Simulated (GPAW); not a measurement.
## HfS2: single point with RPBE+U

Crystal: HfS2.

```
Hf S
1.0
     3.59047    0.00000    0.00000
    -1.79524    3.10944    0.00000
     0.00000    0.00000    5.97372
Hf S
1 2
Direct
  0.00000 0.00000 0.00000
  0.33333 0.66667 0.23605
  0.66667 0.33333 0.76395
```

The cell is a database's computed one.

The cell isn't the ideal one: volume scaled by 0.96.

- Program: GPAW 26.7.0
- Task: single point
- Functional: RPBE
- Potentials or basis: the program's PAW data sets (release 1.2.1) made for this functional
- Cutoff: 450 eV
- Basis: pw
- k mesh: 7 × 7 × 4
- Occupations: fermi-dirac, width 0.05 eV
- Spin: no spin polarisation
- Hubbard terms: Hf d U = 8 eV
- Maxiter: 80

```yaml
Pressure: 20.5 GPa
Largest_force: 2.065 eV/Å
Band_gap_on_the_k_mesh: 2.68 eV, indirect (least direct gap 3.49 eV)
```

Forces in eV/Å, atoms in the order of the input:
```
Hf   0.000  0.000  0.000
S    0.000  0.000  2.065
S    0.000  0.000 -2.065
```

Stress tensor (GPa, compression positive):
```
22.03  0.00  0.00
 0.00 22.03  0.00
 0.00  0.00 17.31
```

Levels at points of the mesh, in eV from the valence-band top:
| k point | band 8 | band 9 | band 10 | band 11 | band 12 | band 13 | band 14 | band 15 | band 16 | band 17 |
| --- | --- | --- | --- | --- | --- | --- | --- | --- | --- | --- |
| (0.00, 0.00, 0.00) | -2.58 | -2.58 | -0.09 | -0.09 | -0.09 | 4.21 | 4.21 | 4.73 | 5.70 | 5.87 |
| (0.00, 0.00, 0.50) | -2.55 | -2.55 | -1.66 | -0.18 | -0.18 | 4.16 | 4.16 | 4.73 | 5.94 | 6.73 |

It took 19 s on 1 thread of Intel(R) Xeon(R) Platinum 8488C (Sapphire Rapids) (shared host), peak memory 0.16 GiB.

Caveat: the cutoff is short for stress and forces, so pressures can be off by a GPa or more; spin-orbit coupling is left out, which moves the levels of the heavy elements; an odd mesh through Γ misses points on the zone boundary, where band edges often lie; this functional lacks dispersion, which binds the layers, so the pressure and a relaxed spacing across them are unreliable.
